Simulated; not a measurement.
Magnetic orders of Co$_{3}$Ge$_{2}$

These are results of an electronic-structure code, DFT PBEsol, scalar-relativistic, plane waves, PAW, not measurements.

```yaml
crystal:
  lattice:
    - [3.90240, 0.00000, 0.00000]
    - [-1.95120, 3.37958, 0.00000]
    - [0.00000, 0.00000, 4.84032]
  atoms:
    - { symbol: Co, position: [0.66667, 0.33333, 0.24227] }
    - { symbol: Co, position: [0.66667, 0.33333, 0.75773] }
    - { symbol: Co, position: [0.00000, 0.00000, 0.50000] }
    - { symbol: Ge, position: [0.00000, 0.00000, 0.00000] }
    - { symbol: Ge, position: [0.33333, 0.66667, 0.50000] }
```

```
plane-wave cutoff                               : 420 eV
Γ-centred k-mesh                                : 12×12×8
occupation rule                                 : Gaussian smearing, 0.1 eV
list of starting moments (μB, in atom order)    : 3 3 3 0 0
check for lower electronic states after the SCF : off
```

All runs keep this geometry, which isn't relaxed for the lowest state (largest force there 0.005 eV/Å, pressure -4.4 GPa; forces reach 0.32 eV/Å in another state) and needn't be a stable compound; relaxing each order can shift differences of a few meV. Signs run over the atoms with starting moments. The large starts are 4.5 4.5 4.5 0 0 μB. The small starts are 0.5 0.5 0.5 0 0 μB. Site moments are spin moments in atom-centred spheres that scale with the neighbour distance. The states are those that the runs reached from these starts; a lower one can exist.

```tsv
start	ends	energy above lowest (meV/atom)	site moments (μB)	gap on mesh (eV)	P (GPa)
no spin	non-magnetic	18.7	none over 0.05	metal	-5.9
ferromagnetic	ferromagnetic	0.00	Co +0.84 (×2), Co +0.43	metal	-4.4
large parallel starting moments	ferromagnetic	0.00	Co +0.84 (×2), Co +0.43	metal	-4.4
ferrimagnetic in the cell, signs ++-	ferromagnetic	0.00	Co +0.84 (×2), Co +0.43	metal	-4.4
ferrimagnetic in the cell, signs +-+	non-magnetic	18.7	none over 0.05	metal	-5.9
small parallel starting moments	ferromagnetic	0.00	Co +0.84 (×2), Co +0.43	metal	-4.4
```

Timing: 6 timed runs behind this (PBEsol single point; inputs of 5 atoms) took 52 s to 12 min of wall time each (median 4.2 min), on one thread of Arm Neoverse N1. Launch command: `dft run input.yaml --threads 1 --pin off --max-ram 2560MiB --backend cpu --events-out ev --progress --plain --runs-dir out`. The hosts were shared, so the times are rough. The program was a development build.
